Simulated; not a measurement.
A plane-wave DFT run (scalar-relativistic PAW potentials unless the input names others): input and command.

```yaml
crystal:
  lattice:
    - [7.56963153, 0.0, -0.00775525]
    - [0.0, 7.5696355, 0.0]
    - [-3.78890665, 0.0, 4.00967889]
  atoms:
    - { symbol: Ag, position: [0.0, 0.0, 0.0] }
    - { symbol: Ag, position: [0.5, 0.5, 0.0] }
basis:
  ecutwfc: 500
kpoints:
  mp_grid: { grid: [9, 9, 16] }
hamiltonian:
  xc: r2scan
scf:
  occupations: { method: gaussian, width: 0.1 }
  max_iter: 50
output:
  forces: true
  eigenvalues: true
  stress: true
```

```bash
dft run input.yaml --threads 8 --pin off --max-ram 20480MiB --backend cpu --events-out ev --progress --plain --runs-dir out
```

Abridged log:
```
Pseudopotentials: kind: paw
Pseudopotential: Ag, paw, valence charge 19, recommended cutoff 500 eV (meta_gga)
Functional definition: r2SCAN
Crystal: 2 atoms, lattice volume = 229.530 Å³
Basis set: ecut = 500 eV, 5793 PW (Γ), exchange–correlation on 240×240×180 points (64 copies of the dense FFT grid, shifted against one another)
Bands: 23, of which v1, the nominal top of the filled ones, is band 19 counted from 1 (18 counted from 0)
Symmetry: 8 space group operations
Space group: C2/m (ITA 12), of the structure as read, at distance tolerance 6.1e-5 Å
k-points: 365 of 1296
Initial density: superposition of atomic densities (neutral atoms: chi_scale 0, normalization atom), corrected by the library's trained network
Initial wavefunctions: pseudopotential atomic-orbital guess
Functional: x = r2scan, c = r2scan; τ floored in thin density (d = 2e-4 eV/Å³)
SCF iter   1: F=—  HF=-15202.115648 eV  |F-HF|=—  |Δ(HF+E_count)|=         —  Δρ=3.95e-3  dr2=2.40e-2  dr2_τ=2.88e-3  ethr=1.77e-3  ⟨swp⟩=6.2  Hψ=34525  notcnv=0
SCF iter   2: F=—  HF=-15202.136624 eV  |F-HF|=—  |Δ(HF+E_count)|=   2.10e-2  Δρ=3.30e-3  dr2=2.69e-2  dr2_τ=1.30e-3  ethr=6.31e-5  ⟨swp⟩=2.1  Hψ=19745  notcnv=0
SCF iter   3: F=—  HF=-15202.129918 eV  |F-HF|=—  |Δ(HF+E_count)|=   6.71e-3  Δρ=1.39e-3  dr2=3.95e-3  dr2_τ=1.80e-4  ethr=6.31e-5  ⟨swp⟩=2.0  Hψ=14856  notcnv=0
SCF iter   4: F=—  HF=-15202.130684 eV  |F-HF|=—  |Δ(HF+E_count)|=   7.66e-4  Δρ=3.71e-4  dr2=3.84e-4  dr2_τ=4.44e-5  ethr=1.04e-5  ⟨swp⟩=2.6  Hψ=17325  notcnv=0
SCF iter   5: F=—  HF=-15202.131059 eV  |F-HF|=—  |Δ(HF+E_count)|=   3.76e-4  Δρ=6.39e-5  dr2=1.12e-5  dr2_τ=7.15e-7  ethr=1.01e-6  ⟨swp⟩=2.1  Hψ=12529  notcnv=0
SCF iter   6: F=—  HF=-15202.131018 eV  |F-HF|=—  |Δ(HF+E_count)|=   4.08e-5  Δρ=7.07e-6  dr2=8.86e-8  dr2_τ=1.16e-8  ethr=2.63e-10  ⟨swp⟩=5.8  Hψ=43460  notcnv=0
SCF iter   7: F=-15202.131019 eV  HF=-15202.131019 eV  |F-HF|=2.72e-9  |Δ(HF+E_count)|=   6.03e-8  Δρ=3.75e-7  dr2=6.94e-10  dr2_τ=1.18e-11  ethr=2.33e-10  ⟨swp⟩=2.2  Hψ=29487  notcnv=0
SCF 1 converged in 7 iterations: F = -15202.131019 eV  dr2 = 6.94e-10
SCF converged after 7 iterations
Free energy (F): -15202.131019 eV
Harris-Foulkes:  -15202.131019 eV  (|F-HF|=2.72e-9)
Internal energy: -15202.108141 eV  (E = F + TS)
E sigma→0 (E₀):  -15202.119580 eV
Entropy (-TS):   -0.022878 eV (-11.439 meV/atom)
Fermi energy:    -1.051779 eV
--- Forces (eV/Å), atoms counted from 1 ---
  atom   1  Ag     0.00000000     0.00000000     0.00000000
  atom   2  Ag     0.00000000     0.00000000     0.00000000
--- Stress (GPa, compression-positive) ---
       -0.955748       0.000000      -0.004412
        0.000000      -0.955732       0.000000
       -0.004412       0.000000      -0.913474
  P = ⅓ Tr σ = -0.9417 GPa (-9.417 kbar)
```

The run was meant for a cell not far from equilibrium. What is wrong with this input?

The fault is a lattice typed in bohr (lattice vectors times 1.890). Setting it back cures it. The run converged all the same, with an energy at zero smearing 2.9 eV/atom above the reference's, pressure -0.94 GPa, largest force 0.000 eV/Å, no gap on the mesh, so convergence alone doesn't show that an input is right. A reference run of the cell with lattice vectors 4.0057 0.0000 -0.0041; 0.0000 4.0057 0.0000; -2.0050 0.0000 2.1218 Å and the atoms in their places converged, and the end of its own relaxation has pressure 1.72 GPa, largest force 0.000 eV/Å, no gap on the mesh (its cell was held, or driven to that pressure on purpose).

The run took 44 s on 8 threads of Intel(R) Xeon(R) Processor @ 2.70GHz, on a shared host, peak memory 2.5 GiB.